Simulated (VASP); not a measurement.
The system is SrBi3.

```
CELL_PARAMETERS angstrom
5.05222 0.00000 0.00000
0.00000 5.05222 0.00000
0.00000 0.00000 5.05222
ATOMIC_POSITIONS crystal
Sr 0.00000 0.00000 0.00000
Bi 0.50000 0.50000 0.00000
Bi 0.50000 0.00000 0.50000
Bi 0.00000 0.50000 0.50000
```

The cell is a database's computed one.

- Program: VASP 6.6.1
- Task: relaxation of cell and atoms
- Functional: RPBE
- Potentials or basis: VASP PAW PBE potentials, release 64 (Sr_sv, Bi_d)
- Cutoff: 600 eV
- k mesh: 8 × 8 × 8
- Occupations: gaussian, width 0.03 eV
- Spin: no spin polarisation

At the start: pressure 2.2 GPa; volume 32.24 Å³/atom.

Q: Where does the relaxation end?

A: Over 3 steps the energy falls by 11.4 meV/atom and the volume is 33.96 Å³/atom (+5.3 %); space group Pm-3m (No. 221, to 0.05 Å).

The path:
```tsv
step	energy change (eV)	largest force (eV/Å)	pressure (GPa)	volume (Å³)
1	0.0000	0.0000	2.24	128.96
2	-0.0431	0.0000	-0.45	137.54
3	-0.0454	0.0000	0.01	135.83
```

Final structure:
```yaml
crystal:
  lattice:
    - [5.14036, 0.00000, 0.00000]
    - [0.00000, 5.14036, 0.00000]
    - [0.00000, 0.00000, 5.14036]
  atoms:
    - { symbol: Sr, position: [0.00000, 0.00000, 0.00000] }
    - { symbol: Bi, position: [0.50000, 0.50000, 0.00000] }
    - { symbol: Bi, position: [0.50000, 0.00000, 0.50000] }
    - { symbol: Bi, position: [0.00000, 0.50000, 0.50000] }
```

Caveat: the PAW data sets were made with another functional, which shifts forces and pressure a little.

Cost: the RPBE cell relaxation behind this (4 atoms in its input) needed 3.5 min of wall time on one MPI rank of Intel Xeon 6975P-C (Granite Rapids). The command was `mpirun -np 1 vasp_std > vasp.out`. The host was shared, so the time is rough.
